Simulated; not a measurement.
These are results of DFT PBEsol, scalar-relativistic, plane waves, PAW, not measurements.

Plane waves to 420 eV, a k mesh through Γ of 6×6×4 on the computed 6-atom cell and Gaussian smearing (0.02 eV); no spin polarisation.

Structure with the computed forces (eV/Å) in the last three columns:

```xyz
6
Lattice="3.8624 0.0124 -0.0476 0.0124 4.0961 -0.0293 -0.0803 -0.0493 6.7456" Properties=species:S:1:pos:R:3:forces:R:3 pbc="T T T" pressure_GPa=6.80
Sr    1.8999   -0.0591    1.3436    0.0580    0.3720    0.4110
Sr   -0.0705    2.1133    5.4116    0.0790   -1.1870   -1.0420
Cl    1.9602    0.0465    4.2832   -0.3430   -0.0280    0.0970
Cl   -0.0605    2.0709    2.3495    0.2420   -0.2300    0.2910
F    -0.0174   -0.1249   -0.0424    0.0060    1.2080    0.4890
F     1.9398    2.0173    0.0304   -0.0410   -0.1340   -0.2470
```

Stress tensor (GPa, compression positive):

```
 8.08 -0.37  1.51
-0.37  5.53  2.23
 1.51  2.23  6.79
```

Timing: the PBEsol single point behind this (6 atoms in its input) took 18 s on one thread (processor not recorded). The program was a development build.
